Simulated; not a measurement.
Response of HgPt to small distortions

```xyz
2
Lattice="2.9710 0.0000 0.0000 0.0000 2.9710 0.0000 0.0000 0.0000 3.8250" Properties=species:S:1:pos:R:3 pbc="T T T"
Hg    0.0000    0.0000    0.0000
Pt    1.4855    1.4855    1.9125
```

Atom numbers follow the list: Hg1, Pt2.

The conventional cell has a = 2.971 Å, b = 2.971 Å, c = 3.825 Å, α = 90.00°, β = 90.00°, γ = 90.00°. Hg (atom 1) is surrounded by 8 Pt at 2.84 Å and 4 Hg at 2.97 Å. Pt (atom 2) has 8 Hg at 2.84 Å and 4 Pt at 2.97 Å as nearest neighbours.

The cell is COD entry 1523215, as deposited and not checked against the literature; nothing was relaxed.

No spin–orbit coupling, which matters for the heavy atoms here.

Method: DFT, LDA, all-electron PAW with datasets made for the crystal, scalar-relativistic.

Numerical set-up: a Γ-centred 12×12×10 k mesh, Fermi–Dirac smearing of 0.03 eV, cutoff 280 eV (chosen by the program for this cell), no spin polarisation.

The unchanged cell is at -1.65 GPa.

In a metal, stresses and small energies carry noise from the k mesh.

x, y and z are the Cartesian axes of the cell as listed; fractional coordinates follow a strain, and an engineering shear is twice the off-diagonal strain component.

Task: With this change (equal xy, yz and zx engineering shear strains of -2 %), what becomes of the energy and stress?

Result: Energy change +3 meV/atom; stress change (xx, yy, zz, yz, xz, xy) 0.16, 0.16, 0.42, 1.24, 1.24, 0.92 GPa, compression positive.

Task: With this change (equal xy, yz and zx engineering shear strains of -1 %), what becomes of the energy and stress?

Result: Energy change under 1 meV/atom; stress change (xx, yy, zz, yz, xz, xy) 0.04, 0.04, 0.09, 0.59, 0.59, 0.43 GPa, compression positive.

With equal xy, yz and zx engineering shear strains of +1 %: energy change under 1 meV/atom; stress change (xx, yy, zz, yz, xz, xy) 0.04, 0.04, 0.09, -0.50, -0.50, -0.33 GPa, compression positive.

Task: With this change (equal xy, yz and zx engineering shear strains of +2 %), what becomes of the energy and stress?

Result: Energy change +3 meV/atom; stress change (xx, yy, zz, yz, xz, xy) 0.18, 0.18, 0.36, -0.88, -0.88, -0.53 GPa, compression positive.

Cost: 5 timed runs behind this (inputs of 2 atoms) took 27 to 44 s of wall time each (median 44 s), on one thread of Arm Neoverse V2 or Intel Xeon Platinum 8488C (Sapphire Rapids). Launch command: `dft run input.yaml --threads 1 --pin off --max-ram 3072MiB --backend cpu --events-out ev --progress --plain --runs-dir out`. The hosts were shared, so the times are rough. The program was a development build.
